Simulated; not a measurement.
Crystal: AgI.

```
I Ag
1.0
     0.00000    3.23650    3.23650
     3.23650    0.00000    3.23650
     3.23650    3.23650    0.00000
I Ag
1 1
Direct
  0.75000 0.75000 0.75000
  0.00000 0.00000 0.00000
```

Measurements of this composition are mostly on another form, of space group No. 229.

Base run:

```yaml
Program: an electronic-structure code
Functional: PBE
Potentials_or_basis: all-electron PAW datasets made for the crystal
Cutoff: 240 eV (chosen from the basis error)
k_mesh: 6 × 6 × 6
Occupations: fermi-dirac, width 0.05 eV
Spin: no spin polarisation
```

Its results: band gap on the k mesh 1.34 eV, direct; pressure 2.3 GPa.

Problem. After a change of settings the same cell gave: band gap on the k mesh 2.49 eV, direct; pressure 2.1 GPa. Which change was it?
A. functional from PBE to HSE06; cutoff from 240 eV (chosen from the basis error) to 290 eV (chosen from the basis error)
B. functional from PBE to PBE0; cutoff from 240 eV (chosen from the basis error) to 290 eV (chosen from the basis error)
C. potentials or basis from all-electron PAW datasets made for the crystal to all-electron LAPW, scalar-relativistic; cutoff from 240 eV (chosen from the basis error) to 251 eV (chosen from the basis error); k mesh from 6 × 6 × 6 to 7 × 7 × 7

Solution. A.

HSE06 gives the wider gap, since exact exchange removes part of the self-interaction.

Caveats: spin-orbit coupling is left out, which moves the levels of the heavy elements.

The runs don't all hold the same shells in valence.

Wall times with 2 atoms in the input: PBE single point, 7.2 s; PBE band structure, 21 s; PBE0 single point, 13 min; HSE06 single point, 14 min. They ran on one thread of Intel Xeon at 2.7 GHz. Launch command: `dft run input.yaml --threads 1 --pin off --max-ram 3072MiB --backend cpu --events-out ev --progress --plain --runs-dir out`. Each time covers all that its run computed. The hosts were shared, and the program was a development build.
